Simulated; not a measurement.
Crystal: ZrO2.

```xyz
12
Lattice="5.2600 0.0000 0.0000 0.0000 5.0680 0.0000 0.0000 0.0000 5.0770" Properties=species:S:1:pos:R:3 pbc="T T T"
Zr    2.7878    3.7148    1.2692
Zr    2.4722    1.3532    3.8077
Zr    0.1578    1.3532    1.2692
Zr    5.1022    3.7148    3.8077
O     3.8345    2.3465    2.5385
O     1.4255    2.7215    0.0000
O     1.2045    2.7215    2.5385
O     4.0555    2.3465    0.0000
O     4.5289    4.7234    2.0003
O     0.7311    0.3446    4.5388
O     1.8989    0.3446    2.0003
O     3.3611    4.7234    4.5388
```

Measurements of this composition are mostly on another form, of space group No. 14.

Base run:

- Program: an electronic-structure code
- Functional: PBE
- Potentials or basis: PseudoDojo standard (PBE files)
- Cutoff: 1143 eV
- Density cutoff: 4572 eV
- k mesh: 5 × 5 × 5
- Occupations: fermi-dirac, width 0.05 eV
- Spin: no spin polarisation

Its results: band gap on the k mesh 3.89 eV, indirect (least direct gap 4.08 eV); pressure 5.8 GPa; largest force 0.239 eV/Å.

Q: The run is repeated on the same cell with these changes: potentials or basis from PseudoDojo standard (PBE files) to built-in PAW; cutoff from 1143 eV to 420 eV (not typed: the program's choice for these potentials). What comes out?

A: Band gap on the k mesh 3.89 eV, indirect (least direct gap 4.08 eV); pressure 6.2 GPa; largest force 0.236 eV/Å.

Of two timed runs behind this (PBE band structure; inputs of 12 atoms), the shorter took 88 s of wall time and the longer 3.4 min, on 4 threads of Arm Neoverse N1. Launch command: `dft run input.yaml --threads 4 --pin off --max-ram 11264MiB --backend cpu --events-out ev --progress --plain --runs-dir out`. The hosts were shared, and the program was a development build.
